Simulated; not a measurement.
## Na₂TiF₆: field gradients at two levels of theory

Cell: a computed structure from the Materials Project (it need not be an observed phase), taken as it stands.

```cif
data_Na2TiF6
_symmetry_space_group_name_H-M 'P-3m1'
_symmetry_Int_Tables_number 164
_cell_length_a 9.4269
_cell_length_b 9.4269
_cell_length_c 4.5479
_cell_angle_alpha 90.000
_cell_angle_beta 90.000
_cell_angle_gamma 120.000
loop_
_atom_site_label
_atom_site_type_symbol
_atom_site_symmetry_multiplicity
_atom_site_Wyckoff_symbol
_atom_site_fract_x
_atom_site_fract_y
_atom_site_fract_z
Na Na 6 g 0.3423 0.3423 0.0000
Ti7 Ti 2 d 0.6667 0.3333 0.4970
Ti9 Ti 1 a 0.0000 0.0000 0.0000
F10 F 6 i 0.5716 0.4284 0.7325
F16 F 6 i 0.7614 0.2386 0.2628
F19 F 6 i 0.0971 0.9029 0.2215
```

One atom of each set is listed.

First run. All values are calculated (DFT, PBE, plane waves and PAW, scalar-relativistic, 420 eV cutoff, Γ-centred 3×3×5 k-points, Fermi–Dirac smearing 0.02 eV), not measured.

```json
{"site": "Na", "V_zz (10²¹ V/m²)": "0.31", "η": "0.91"}
{"site": "Ti7", "V_zz (10²¹ V/m²)": "0.54", "η": "0.00"}
{"site": "Ti9", "V_zz (10²¹ V/m²)": "3.07", "η": "0.00"}
{"site": "F10", "V_zz (10²¹ V/m²)": "5.66", "η": "0.24"}
{"site": "F16", "V_zz (10²¹ V/m²)": "5.34", "η": "0.35"}
{"site": "F19", "V_zz (10²¹ V/m²)": "4.21", "η": "0.04"}
```

Second run. The same atoms and settings, except that the functional is r2SCAN and the cutoff is 500 eV.

(1) Given the first result, estimate the second.

Results:

(1) 

```csv
site,V_zz,η,change of V_zz
Na,0.31,0.92,0.00
Ti7,0.54,0.00,0.00
Ti9,2.96,0.00,-0.11
F10,5.81,0.23,+0.15
F16,5.52,0.34,+0.18
F19,4.44,0.04,+0.23
```

The largest change of V_zz is on F19, from 4.21 to 4.44. In per cent, |V_zz| changes by -4 to 0 on Ti, +3 to +6 on F (all sites that start above 0.5).

Cost: of two timed runs behind this (inputs of 27 atoms), the shorter took 19 s of wall time and the longer 48 s, on one thread of AMD EPYC 9R45 (Zen 5). Launch command: `dft run input.yaml --threads 1 --pin off --max-ram 2560MiB --backend cpu --events-out ev --progress --plain --runs-dir out`. The hosts were shared with other jobs. The program was a development build.
